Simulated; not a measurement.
# K₄ZnP₂: relaxation

Input:

```yaml
crystal:
  lattice:
    - [5.619542, 0.0, 0.0]
    - [-2.809771, 4.866668, 0.0]
    - [0.0, -3.244442, 8.632039]
  atoms:
    - { symbol: Zn, position: [0.0, 0.0, 0.0] }
    - { symbol: P, position: [0.0845, 0.169, 0.2535] }
    - { symbol: P, position: [0.9155, 0.831, 0.7465] }
    - { symbol: K, position: [0.3894, 0.7788, 0.1682] }
    - { symbol: K, position: [0.6106, 0.2212, 0.8318] }
    - { symbol: K, position: [0.2086, 0.4172, 0.6258] }
    - { symbol: K, position: [0.7914, 0.5828, 0.3742] }
  symmetry: { tolerance: 0.0003 }
kpoints:
  mp_grid: { grid: [6, 6, 6], shift: [0, 0, 0] }
magnetization:
  spin_polarized: false
scf:
  occupations: { method: fermi_dirac }
  lower_state_search: "off"
hamiltonian:
  pseudopotentials: { kind: paw }
  xc: r2scan
basis:
  ecutwfc: 500
  fft_grid_basis: typed
relax:
  max_steps: 60
  f_tol: 0.03
output:
  forces: true
  stress: true
  eigenvalues: true
  bader: true
  populations: true
  elf: true
  write_potential: true
  volumetric_format: npy
  dos:
    e_range: [-12, 8]
    de: 0.05
    projected: { site_lists: { K: [K], P: [P], Zn: [Zn] } }
checkpoint:
  read: saved_state
```

Run with:

```bash
dft run input.yaml --threads 2 --pin off --max-ram 2560MiB --backend cpu --events-out ev --progress --plain --runs-dir out
```

Origin of the cell: a database entry, scaled a little.

The smearing width isn't typed, so it takes its default of 0.1 eV.

The saved state is a converged single point of the same cell.

Steps:

| step | ΔF (meV/atom) | max force component (eV/Å) | SCF iterations | step was |
| --- | --- | --- | --- | --- |
| 1 | 0.0 | 0.116 | 6 | accepted |
| 2 | -1.5 | 0.044 | 7 | accepted |
| 3 | -1.9 | 0.023 | 7 | accepted |

Step 1, with forces in eV/Å:

```xyz
7
Lattice="5.620 0.000 0.000 -2.810 4.867 0.000 0.000 -3.244 8.632" Properties=species:S:1:pos:R:3:forces:R:3 pbc="T T T" step=1
Zn    0.000    0.000    0.000    0.000    0.000    0.000
P     0.000    0.000    2.188    0.000    0.000    0.116
P     2.810    1.622    6.444    0.000    0.000   -0.116
K     0.000    3.244    1.452    0.000    0.000   -0.110
K     2.810   -1.622    7.180    0.000    0.000    0.110
K     0.000    0.000    5.402    0.000    0.000    0.014
K     2.810    1.622    3.230    0.000    0.000   -0.014
```

Step 2, with forces in eV/Å:

```xyz
7
Lattice="5.620 0.000 0.000 -2.810 4.867 0.000 0.000 -3.244 8.632" Properties=species:S:1:pos:R:3:forces:R:3 pbc="T T T" step=2
Zn    0.000    0.000    0.000    0.000    0.000    0.000
P     0.000    0.000    2.193    0.000    0.000    0.001
P     2.810    1.622    6.439    0.000    0.000   -0.001
K     0.000    3.244    1.384    0.000    0.000   -0.044
K     2.810   -1.622    7.248    0.000    0.000    0.044
K     0.000    0.000    5.419    0.000    0.000   -0.025
K     2.810    1.622    3.213    0.000    0.000    0.025
```

Step 3, with forces in eV/Å:

```xyz
7
Lattice="5.620 0.000 0.000 -2.810 4.867 0.000 0.000 -3.244 8.632" Properties=species:S:1:pos:R:3:forces:R:3 pbc="T T T" step=3
Zn    0.000    0.000    0.000    0.000    0.000    0.000
P     0.000    0.000    2.192    0.000    0.000   -0.023
P     2.810    1.622    6.440    0.000    0.000    0.023
K     0.000    3.244    1.342    0.000    0.000   -0.007
K     2.810   -1.622    7.290    0.000    0.000    0.007
K     0.000    0.000    5.411    0.000    0.000   -0.013
K     2.810    1.622    3.221    0.000    0.000    0.013
```

```yaml
Free_energy_lowered_by: 1.9 meV/atom
Final_pressure: 0.24 GPa
Relaxation_steps_listed: 3
Gap_on_the_mesh: 1.36 eV
```

Caveats: the SCF threshold is looser than advised for a stress; the relaxation held the start's symmetry, so the end may be a saddle point.

The run took 2 min on 2 threads of Arm Neoverse V1 (shared host), peak memory 1.3 GiB, from a saved density.
